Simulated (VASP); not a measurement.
# ZrO₂: G0W0 on PBE, by tags set and frequency points

ZrO₂, Fm-3m (no. 225), 3 atoms in the cell. PBE, GW; PAW potentials Zr_sv_GW, O_GW (PBE set).

| Tags set | Frequency points | Quasiparticle gap on the mesh (eV) | Gap of the starting point on the mesh (eV) | Quasiparticle gap at the zone centre (eV) | Starting gap at the zone centre (eV) | Correction of the gap between the band edges on the mesh (eV) | Time (s) |
|---|---|---|---|---|---|---|---|
| NOMEGA = 48, OMEGAMAX left out | 48 | 5.38 | 3.89 | 5.38 | 3.89 | 1.48 | 58 |
| NOMEGA = 48, OMEGAMAX = 30 | 48 | 5.36 | 3.89 | 5.36 | 3.89 | 1.47 | 57 |
| NOMEGA = 96, OMEGAMAX left out | 96 | 5.32 | 3.89 | 5.32 | 3.89 | 1.42 | 57 |
| NOMEGA = 96, OMEGAMAX = 30 | 96 | 5.31 | 3.89 | 5.31 | 3.89 | 1.42 | 59 |
| NOMEGA = 96, OMEGAMAX = 20 | 96 | 5.33 | 3.89 | 5.33 | 3.89 | 1.43 | 58 |
| NOMEGA = 96, OMEGAMAX = 60 | 96 | 5.35 | 3.89 | 5.35 | 3.89 | 1.46 | 57 |
| NOMEGA = 200, OMEGAMAX left out | 200 | 5.31 | 3.89 | 5.31 | 3.89 | 1.42 | 61 |
| NOMEGA = 200, OMEGAMAX = 30 | 200 | 5.32 | 3.89 | 5.32 | 3.89 | 1.43 | 62 |

Limits: the gaps are those between levels on the mesh, so a band edge that lies off it isn't seen; an odd mesh misses the points of the zone boundary, where band edges often lie.

## Input of the first row

INCAR.step1:
```
SYSTEM = ZrO2
PREC = Accurate
ENCUT = 500
ISMEAR = 0
SIGMA = 0.05
LASPH = .True.
LREAL = .False.
GGA = PE
ALGO = Normal
EDIFF = 1E-8
NELM = 150
LWAVE = .True.
LCHARG = .False.
KPAR = 4
```

INCAR.step2, as INCAR.step1 but for:
```
- ALGO = Normal
- NELM = 150
+ ALGO = Exact
+ NELM = 1
+ ISTART = 1
+ NBANDS = 160
+ LOPTICS = .True.
```

INCAR.step3:
```
SYSTEM = ZrO2
PREC = Accurate
ENCUT = 500
ISMEAR = 0
SIGMA = 0.05
LASPH = .True.
LREAL = .False.
GGA = PE
ALGO = EVGW0
NBANDS = 160
NBANDSGW = 16
ENCUTGW = 160
NOMEGA = 48
PRECFOCK = Fast
ISTART = 1
LWAVE = .False.
LCHARG = .False.
NELMGW = 1
KPAR = 4
```

KPOINTS:
```
k-points
0
Gamma
  3 3 3
```

POSCAR:
```
ZrO2
1.0
    0.0000000000      2.5450727058      2.5450727058
    2.5450727058      0.0000000000      2.5450727058
    2.5450727058      2.5450727058      0.0000000000
Zr O
1 2
Direct
    0.0000000000      0.0000000000      0.0000000000
    0.7500000000      0.7500000000      0.7500000000
    0.2500000000      0.2500000000      0.2500000000
```

Commands (each step's output is kept before the next begins):
```
cat potpaw_PBE.64/Zr_sv_GW/POTCAR potpaw_PBE.64/O_GW/POTCAR > POTCAR
cp INCAR.step1 INCAR
mpirun -np 4 vasp_std > vasp.out
cp INCAR.step2 INCAR
mpirun -np 4 vasp_std > vasp.out
cp INCAR.step3 INCAR
mpirun -np 4 vasp_std > vasp.out
```

Changes of the last row against the first:
```
(step 3)
- NOMEGA = 48
+ NOMEGA = 200
+ OMEGAMAX = 30
```

VASP 6.6.1 took 58 s on 4 cores (Intel Xeon Platinum 8259CL @ 2.50GHz (Skylake/Cascade Lake)), a shared host.
